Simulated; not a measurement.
# Sr2IN: computed DOS

```cif
data_structure
_symmetry_space_group_name_H-M 'R-3m:H'
_symmetry_Int_Tables_number 166
_cell_length_a 4.0222
_cell_length_b 4.0222
_cell_length_c 23.2626
_cell_angle_alpha 90.000
_cell_angle_beta 90.000
_cell_angle_gamma 120.000
_cell_volume 325.92
loop_
_atom_site_label
_atom_site_type_symbol
_atom_site_symmetry_multiplicity
_atom_site_Wyckoff_symbol
_atom_site_fract_x
_atom_site_fract_y
_atom_site_fract_z
_atom_site_occupancy
Sr1 Sr 6 c 0.33333 0.66667 0.88995 1
I1 I 3 a 0.00000 0.00000 0.00000 1
N1 N 3 b 0.66667 0.33333 0.83333 1
```

The runs use the primitive cell with vectors (2.011, 1.161, 7.754), (-2.011, 1.161, 7.754), (0.000, -2.322, 7.754) Å, to which the k mesh refers.

Symmetry: R-3m, No. 166, trigonal system. Conventional cell: a = 4.022 Å, b = 4.022 Å, c = 23.263 Å, α = 90.00°, β = 90.00°, γ = 120.00°. Sr (site symmetry 3m) is surrounded by 3 N at 2.67 Å. Around I (site symmetry -3m) lie 6 Sr at 3.46 Å. Around N (site symmetry -3m) lie 6 Sr at 2.67 Å.

Structure from Materials Project entry mp-569677 (possibly hypothetical), not relaxed further.

No spin–orbit coupling, which matters for the heavy atoms here.

All numbers below come from DFT, PBEsol, all-electron LAPW, scalar-relativistic.

The runs use a Γ-centred 9×9×9 k mesh, Fermi–Dirac smearing of 0.02 eV, basis error target 0.5 meV/atom, no spin polarisation.

States per eV and cell, averaged over 0.4 eV, from -12.7 to 5.1 eV, with energies (bin centres) from the valence-band top; empty bins are left out. The partial columns, the largest 4 alone, are projections on Löwdin-orthogonalised atomic shells (those that the program's projection atoms carry: the occupied ones and, for some elements, an empty d or f shell; other empty shells have no column), summed over atoms of an element. Weights on diffuse s and p shells depend on that basis and aren't pure angular character.

| E (eV) | total | I 5p | N 2p | Sr 5s | N 2s |
| --- | --- | --- | --- | --- | --- |
| -12.6 | 3.18 | 0.01 | 0.00 | 0.07 | 0.00 |
| -10.6 | 0.35 | 0.00 | 0.00 | 0.05 | 0.27 |
| -10.2 | 4.65 | 0.00 | 0.00 | 0.28 | 4.03 |
| -4.2 | 1.49 | 1.37 | 0.01 | 0.08 | 0.00 |
| -3.8 | 3.36 | 2.90 | 0.04 | 0.31 | 0.02 |
| -3.4 | 3.82 | 3.50 | 0.03 | 0.17 | 0.01 |
| -3.0 | 1.24 | 1.16 | 0.00 | 0.03 | 0.00 |
| -2.6 | 1.17 | 1.11 | 0.00 | 0.02 | 0.00 |
| -2.2 | 2.03 | 1.96 | 0.01 | 0.01 | 0.00 |
| -1.8 | 1.43 | 1.37 | 0.01 | 0.01 | 0.00 |
| -1.4 | 0.48 | 0.44 | 0.03 | 0.01 | 0.00 |
| -1.0 | 2.32 | 0.09 | 1.53 | 0.44 | 0.01 |
| -0.6 | 4.02 | 0.17 | 2.91 | 0.51 | 0.02 |
| -0.2 | 8.63 | 0.09 | 7.34 | 0.19 | 0.00 |
| 1.8 | 0.04 | 0.00 | 0.00 | 0.01 | 0.00 |
| 2.2 | 0.98 | 0.00 | 0.02 | 0.07 | 0.01 |
| 2.6 | 3.06 | 0.01 | 0.11 | 0.24 | 0.04 |
| 3.0 | 1.84 | 0.01 | 0.07 | 0.21 | 0.02 |
| 3.4 | 3.82 | 0.04 | 0.17 | 0.62 | 0.05 |
| 3.8 | 2.29 | 0.02 | 0.19 | 0.52 | 0.03 |
| 4.2 | 4.59 | 0.05 | 0.26 | 0.84 | 0.04 |
| 4.6 | 4.17 | 0.06 | 0.25 | 0.49 | 0.03 |
| 5.0 | 3.11 | 0.05 | 0.13 | 0.39 | 0.02 |

Task: Which of the resolved shells contributes most in the top eV of the valence band?

Result: N 2p, with 79 % of all states there; Sr 5s follows with 7 %.

Cost: the run behind this (4 atoms in its input) took 68 s of wall time on one thread (processor not recorded). The program was a development build.
